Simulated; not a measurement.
# CeSbRh (C2/m): reference runs

Aim: a first look at CeSbRh with PBE, on the cell as given and on a disturbed one.

Program: an electronic-structure code. These are calculated values, not measurements. Logs are shortened: lines on timing, memory, paths and dates and some standing lists are left out, and cuts for length are marked.

**1. The crystal as given**

Symmetry: C2/m, No. 12, monoclinic system. Conventional cell: a = 10.877 Å, b = 4.419 Å, c = 7.235 Å, α = 90.00°, β = 129.54°, γ = 90.00°. Around Ce (site symmetry m) lie 5 Rh at 3.04 to 3.23 Å and 6 Sb at 3.26 to 3.46 Å and 1 Ce at 3.46 Å. Sb (site symmetry m) is surrounded by 3 Rh at 2.66 to 2.81 Å and 1 Sb at 3.02 Å. Rh (site symmetry m) has 3 Sb at 2.66 to 2.81 Å and 1 Rh at 2.81 Å and 2 Ce at 3.04 Å as nearest neighbours.

The cell comes from a database or a generator and needn't be the stable form of this composition.

**2. Single point, PBE, collinear spin, ferromagnetic start**

Contents of input.yaml:

```yaml
crystal:
  lattice:
    - [5.438505, -2.209286, 0.0]
    - [5.438505, 2.209286, 0.0]
    - [-4.606256, 0.0, 5.578938]
  atoms:
    - { symbol: Ce, position: [0.563073, 0.563073, 0.33245], spin: 1.0 }
    - { symbol: Ce, position: [0.436927, 0.436927, 0.66755], spin: 1.0 }
    - { symbol: Sb, position: [0.832566, 0.832566, 0.915626] }
    - { symbol: Sb, position: [0.167434, 0.167434, 0.084374] }
    - { symbol: Rh, position: [0.164812, 0.164812, 0.693841], spin: 0.6 }
    - { symbol: Rh, position: [0.835188, 0.835188, 0.306159], spin: 0.6 }
hamiltonian:
  xc: pbe
  pseudopotentials: { kind: paw }
magnetization:
  spin_polarized: true
kpoints:
  mp_grid: { grid: [7, 7, 5] }
scf:
  occupations: { method: fermi_dirac, width: 0.05 }
output:
  forces: true
  stress: true
  eigenvalues: true
  write_density: true
  write_potential: true
  elf: true
  volumetric_format: npy
```

Potentials or basis: built-in PAW.

The run is started by

```
dft run input.yaml --threads 2 --pin off --max-ram 5120MiB --backend cpu --events-out ev --progress --plain --runs-dir out
```

The program printed:

```text
Warning: RAYON_NUM_THREADS=2 ignored (pool sized by the plan → 2); use --threads N
band count auto-derived: 63 (N_el = 88.0; filled up to band 44; 55 by the electrons, moments and atoms)
Engine: dft, aarch64-unknown-linux-gnu
Pseudopotentials: kind: paw
Pseudopotential: Ce, paw, valence charge 12, recommended cutoff 420 eV (normal), Ce.paw
Pseudopotential: Sb, paw, valence charge 15, recommended cutoff 420 eV (normal), Sb.paw
Pseudopotential: Rh, paw, valence charge 17, recommended cutoff 420 eV (normal), Rh.paw
Functional definition: PBE
  parameter kappa = 0.804
  parameter beta = 0.06672455060314922
  exchange = pbe_x(kappa = kappa, mu = beta*pi^2/3)
  correlation = pbe_c(beta = beta)
Crystal: 6 atoms, lattice volume = 134.064 Å³
Basis set: ecut = 420 eV, 2621 PW (Γ), exchange–correlation on 80×80×100 points (8 copies of the dense FFT grid, shifted against one another)
Bands: 63, of which v1, the nominal top of the filled ones, is band 44 counted from 1 (43 counted from 0)
Symmetry: 4 space group operations
Space group: C2/m (ITA 12), of the structure as read, at distance tolerance 5.1e-5 Å
Magnetic group: BNS 12.58 (UNI 65), of the structure as read, at distance tolerance 5.1e-5 Å
k-points: 72 of 245
Non-local potential: Ce, projectors of the file, l = 0: 3, l = 1: 2, l = 2: 2, l = 3: 3
Non-local potential: Sb, projectors of the file, l = 0: 2, l = 1: 2, l = 2: 2, l = 3: 2
Non-local potential: Rh, projectors of the file, l = 0: 3, l = 1: 2, l = 2: 2, l = 3: 1
PAW form: soft (Blöchl's): semilocal exchange-correlation on the pseudo side does not see the compensation charge
PAW one-centre angular grid: Ce, 590 points (default); XC on 64 Gauss nodes
PAW one-centre angular grid: Sb, 590 points (default); XC on 64 Gauss nodes
PAW one-centre angular grid: Rh, 590 points (default); XC on 64 Gauss nodes
Initial density: superposition of atomic densities (chi_scale 0.1, normalization cell, long waves kept (reshape's long-wave potential 0.00 eV rms))
Starting moments: Σ|m| = 3.2 μB on 4 of 6 sites
Initial wavefunctions: pseudopotential atomic-orbital guess
Functional: x = pbe(κ = 0.804, μ = 0.2195149727645171), c = pbe(β = 0.06672455060314922)
SCF iter   1: F=—  HF=-38937.627576 eV  |F-HF|=—  |Δ(HF+E_count)|=         —  Δρ=1.01e-1 (↑1.01e-1 ↓7.98e-2)  dr2=3.92e1  dr2_m=1.13e0  M=0.307 μB ∫|m|=0.402 μB  β_m=0.30  ethr=3.10e-3  ⟨swp⟩=5.9  Hψ=33399  notcnv=0
Mixer restart at iter 1: flushing history
preconditioner: auto → Kerker (q_TF=auto, 2.543 Å⁻¹)  [metal: Δε(μ)=0.011 eV  Ē_g=8.146 eV  σ=0.050 eV  W_gap=0.05  n_scr=40 (ndim 8)  ℏωp=22.2 eV  f_vac=0.001  D(μ)=4.77/eV (n_scr^D=40)]
spin=Collinear: Kerker preconditioning applied to the charge; magnetization (m = ρ↑ − ρ↓) channel mixes plain (no charge-response kernel on spin).
[... 11 lines left out ...]
SCF iter  13: F=—  HF=-38930.811714 eV  |F-HF|=—  |Δ(HF+E_count)|=   5.06e-6  Δρ=1.07e-5 (↑9.48e-6 ↓1.07e-5)  dr2=4.34e-7  dr2_m=4.40e-8  M=0.004 μB ∫|m|=0.006 μB  β_m=1.00  ethr=1.38e-8  ⟨swp⟩=2.0  Hψ=15693  notcnv=0  defer=10
SCF iter  14: F=—  HF=-38930.811714 eV  |F-HF|=—  |Δ(HF+E_count)|=   6.58e-8  Δρ=6.50e-6 (↑5.07e-6 ↓6.50e-6)  dr2=5.27e-8  dr2_m=3.37e-8  M=0.002 μB ∫|m|=0.003 μB  β_m=1.00  ethr=4.93e-10  ⟨swp⟩=2.0  Hψ=15269  notcnv=0  defer=10
SCF iter  15: F=—  HF=-38930.811714 eV  |F-HF|=—  |Δ(HF+E_count)|=   1.48e-8  Δρ=1.58e-6 (↑1.58e-6 ↓1.42e-6)  dr2=1.63e-8  dr2_m=1.66e-11  M=-0.000 μB ∫|m|=0.000 μB  β_m=1.00  ethr=5.98e-11  ⟨swp⟩=3.0  Hψ=16514  notcnv=0  defer=10
SCF iter  16: F=-38930.811714 eV  HF=-38930.811714 eV  |F-HF|=1.42e-8  |Δ(HF+E_count)|=   5.73e-9  Δρ=1.27e-6 (↑1.27e-6 ↓1.20e-6)  dr2=1.53e-8  dr2_m=4.20e-12  M=-0.000 μB ∫|m|=0.000 μB  ethr=1.85e-11  ⟨swp⟩=7.2  Hψ=58126  notcnv=0
SCF 1 converged in 16 iterations: F = -38930.811714 eV  dr2 = 1.53e-8
the search or the solves at the SCF's close seem to have found levels that the self-consistency loop had missed (the run counts 4). By its estimate they hold under 1e-12 electrons; where the run keeps them, the occupations were computed again with them
WARN: the starting moments were not kept: the SCF closed with an absolute magnetisation of 1.6e-4 μB, where they sum to 3.2 μB in size (4 sites). That is at most 0.1 of that sum. Measured as dr2_m measures the in/out step, that magnetisation stands 1.1e-8 eV from none, at or under the dr2_threshold of 1.0e-7 eV: it is no larger than a step whose dr2_m would equal this threshold. The system may hold no moment; this SCF shows only that its start led to no more than that. To try another start: raise the starting moments (crystal.atoms[].spin, magnetization.per_species, magnetization.initial_magnetization, or on a non-collinear deck that types none of these the spinor_matrix: blocks that start its atoms; where the total moment is fixed, keep their sum and leave initial_magnetization as it is; typed ones take the place of any that the run laid by itself, positive ones on a crystal's lanthanoids without a Hubbard term where scf.initial_density.shell_occupations: [] is typed) or, if the notice of its spin-set hold's release reads "site moments contracting" or "site moments show no strong build", lengthen the hold (scf.mixing.spin_hold: { on: { confirm: 4 } }). Each may lead to a state that holds a moment. A second SCF, from the converged charge density, with the starting moments and any scf.initial_density.shell_occupations laid on it anew, would have followed, and was not run: the deck does not ask for one (magnetization.retry_lost_moments is false, the default). To let it run, set magnetization.retry_lost_moments: true and run the deck again, where that key's refused combinations let it; where memory then withholds it, that run's warning says so.
SCF converged after 16 iterations
Magnetization: -0.0001 μB (43.9999 up, 44.0001 down)
Absolute magnetization: 0.0002 μB (∫|ρ↑−ρ↓|, with the PAW one-centre terms)
Spin contamination: 0.0000 ħ² per cell (⟨S²⟩ above its minimum at these occupations)
Per-site moments (μB) at R_I (Å): [(-6.540616694852785e-5, 1.2550667990093216), (-6.540616694851726e-5, 1.2550667990093214), (9.520593595732477e-7, 1.095793505722902), (9.520593595662989e-7, 1.0957935057229022), (7.891334473644712e-6, 1.095793505722902), (7.891334473681126e-6, 1.0957935057229022)]
Free energy (F): -38930.811714 eV
Harris-Foulkes:  -38930.811714 eV  (|F-HF|=1.42e-8)
Internal energy: -38930.748916 eV  (E = F + TS)
E sigma→0 (E₀):  -38930.780315 eV
Entropy (-TS):   -0.062799 eV (-10.466 meV/atom)
Fermi energy:    15.671269 eV
--- Per-component energies (eV) ---
  E_band       = -525.463840
  E_kinetic    = 2315.210482
  E_local      = -8047.619312  (includes V_loc(G=0)·N_el)
  E_nonlocal   = 1349.482370
  E_hartree    = 3288.823013
  E_xc         = -1172.680973
  E_vxc        = -1252.625635  (∫ρ·V_xc dr)
  E_paw        = -27284.815926  (= ΣΔE_a)
  E_vpaw       = -1467.567336  (= ΣTr[D̂ρ^β])
  E_aug_tail   = 0.001768  (compensation charges beyond the density's cutoff)
  E_ewald      = -9379.150338
  E_smearing   = -0.062799  (= −TS)
  E_closure    = -0.000000  (closes the sum)
  Σ components = -38930.811714   (vs F -38930.811714, Δ=0.00e0)
--- Forces (eV/Å), atoms counted from 1 ---
  atom   1  Ce     0.04022280     0.00000000     0.00449546
  atom   2  Ce    -0.04022280    -0.00000000    -0.00449546
  atom   3  Sb     0.02448460     0.00000000     0.06995474
  atom   4  Sb    -0.02448460    -0.00000000    -0.06995474
  atom   5  Rh     0.05912875     0.00000000    -0.04304657
  atom   6  Rh    -0.05912875    -0.00000000     0.04304657
  max |Σ_I F_I| component: 1.39e-17 eV/Å
--- Stress (GPa, compression-positive) ---
        1.199255      -0.000000      -0.015268
       -0.000000       1.460420       0.000000
       -0.015269       0.000000       1.065987
  P = ⅓ Tr σ = 1.2419 GPa (12.419 kbar)
--- Band table (eV; the first three rows and the last of 144) ---
  k-point 0 ↑: bands = ["-62.4211", "-62.4109", "-30.3897", "-30.3781", "-30.3686", "-30.3231", "-30.3114", "-30.2476", "-18.9196", "-18.8114", "-13.3663", "-13.3100", "-13.2997", "-13.2888", "-13.2755", "-13.2581", "-13.2125", "-13.2031", "-13.2000", "-13.1983", "-2.1221", "-1.8949", "-1.6940", "-1.6031", "-1.5635", "-1.3974", "4.4788", "6.9410", "11.0103", "11.7422", "11.8674", "11.9591", "12.2403", "12.8362", "12.9925", "13.2625", "13.5166", "13.6082", "13.7114", "14.3420", "14.4688", "15.0278", "15.2131", "15.6828", "15.7133", "15.9154", "15.9886", "16.0214", "16.0461", "16.0523", "16.0770", "16.0886", "16.1340", "16.1445", "16.1850", "16.2579", "16.3070", "16.6376", "16.7478", "16.8960", "17.7259", "18.9218", "19.1276"]
  k-point 1 ↑: bands = ["-62.4211", "-62.4109", "-30.3899", "-30.3779", "-30.3686", "-30.3234", "-30.3111", "-30.2477", "-18.9160", "-18.8145", "-13.3663", "-13.3106", "-13.2997", "-13.2888", "-13.2755", "-13.2583", "-13.2124", "-13.2031", "-13.1999", "-13.1985", "-2.0940", "-1.9028", "-1.7340", "-1.6155", "-1.5529", "-1.4153", "4.6482", "6.9966", "10.7977", "11.4610", "11.8476", "11.8574", "12.3187", "12.6160", "13.1845", "13.4100", "13.4296", "13.5081", "13.9743", "14.1842", "14.5349", "15.2463", "15.3785", "15.4481", "15.7329", "15.9280", "15.9942", "16.0498", "16.0526", "16.0579", "16.0798", "16.1044", "16.1670", "16.1916", "16.2215", "16.3094", "16.3712", "16.3749", "16.9115", "17.2984", "18.1007", "18.1537", "18.7371"]
  k-point 2 ↑: bands = ["-62.4211", "-62.4109", "-30.3901", "-30.3777", "-30.3685", "-30.3239", "-30.3104", "-30.2481", "-18.9096", "-18.8199", "-13.3663", "-13.3115", "-13.2997", "-13.2888", "-13.2756", "-13.2586", "-13.2123", "-13.2031", "-13.1996", "-13.1988", "-2.0345", "-1.9093", "-1.8190", "-1.6295", "-1.5418", "-1.4424", "4.9455", "7.0904", "10.5101", "11.0411", "11.6542", "11.7391", "12.3981", "12.4806", "13.1740", "13.2636", "13.5983", "13.7844", "14.1481", "14.4347", "14.4701", "14.9873", "15.5574", "15.5953", "15.7445", "15.8625", "16.0610", "16.0757", "16.0826", "16.0884", "16.1108", "16.1417", "16.2015", "16.2133", "16.2631", "16.3314", "16.5996", "16.6254", "16.9161", "17.0456", "17.5659", "18.3151", "18.9490"]
  k-point 71 ↓: bands = ["-62.4211", "-62.4109", "-30.3901", "-30.3782", "-30.3687", "-30.3238", "-30.3109", "-30.2475", "-18.8731", "-18.8527", "-13.3743", "-13.3219", "-13.3140", "-13.2726", "-13.2647", "-13.2503", "-13.2106", "-13.2084", "-13.1976", "-13.1972", "-2.0841", "-1.9704", "-1.7364", "-1.5789", "-1.5526", "-1.4888", "5.5741", "5.7259", "11.2594", "11.4382", "11.5671", "12.1083", "12.6548", "12.7036", "13.1114", "13.2125", "13.3823", "13.5081", "14.1987", "14.5820", "14.9355", "15.1211", "15.5116", "15.6261", "15.8640", "15.8862", "15.9403", "15.9843", "15.9982", "16.0226", "16.0774", "16.1136", "16.1367", "16.1859", "16.1999", "16.3362", "16.4849", "16.6385", "16.9637", "17.1920", "17.9655", "18.2833", "18.7084"]
```

Run time: 88 s. Hardware: 2 threads of Arm Neoverse V2, shared host; peak memory 1.1 GiB.

What came out:

| Item | Value |
| --- | --- |
| Free energy | -38930.8117 eV |
| Pressure | 1.2 GPa |
| Band gap on the k mesh | none (metal or under the smearing width) |
| Net moment | 0.00 μB per cell |
| Absolute moment | 0.00 μB per cell |

Levels at points of the mesh, in eV from the Fermi level:
Spin up:
```csv
k point,band 41,band 42,band 43,band 44,band 45,band 46,band 47,band 48
"(0.00, 0.00, 0.00)",-1.20,-0.64,-0.46,0.01,0.04,0.24,0.32,0.35
```
Spin down:
```
           k point  band 42  band 43  band 44  band 45  band 46  band 47
(0.00, 0.00, 0.00)    -0.64    -0.46     0.01     0.04     0.24     0.32
```

Caveat: the magnetic or orbital state may not be the lowest; spin-orbit coupling is left out, which moves the levels of the heavy elements; without U or exact exchange the f levels are misplaced, which can close gaps and shift moments and volumes; the starting moments weren't kept. The state reached can hang on the start; a lower one may exist.

[end of part 1 of 2]
